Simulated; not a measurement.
Computed with an electronic-structure code, DFT PBE, scalar-relativistic, plane waves, PAW. Settings: cutoff 420 eV, Γ-centred meshes no coarser than 0.19 Å⁻¹ for metals and 0.3 Å⁻¹ for insulators (2π included), Gaussian smearing.

Temperature and zero-point effects are left out. Larger cells and other orderings weren't all tried, so the list isn't exhaustive. For metals, differences of a few meV/atom aren't resolved. No run is spin-polarised.

(1) Which is lower for TiZn, the caesium chloride or the CuPt (L1_1) structure, and by how much?

(2) Which is lower for TiZn, the CrB (Ti on Cr sites) or the caesium chloride structure, and by how much?

(3) Which is lower for TiZn, the CuPt (L1_1) or the CrB (Ti on Cr sites) structure, and by how much?

## Answers

(1) The caesium chloride structure, by 151 meV/atom. It takes 15.6 Å³/atom against 16.0.

(2) The caesium chloride structure, by 199 meV/atom. It takes 15.6 Å³/atom against 16.6.

(3) The CuPt (L1_1) structure, by 47 meV/atom. It takes 16.0 Å³/atom against 16.6.

Timing: 7 of the runs behind this (PBE cell relaxation; inputs of 2 to 4 atoms) took 19 s to 3.6 min of wall time each (median 50 s), on 1 to 2 threads of various Arm Neoverse and Intel Xeon processors. The hosts were shared with other jobs. The program was a development build.
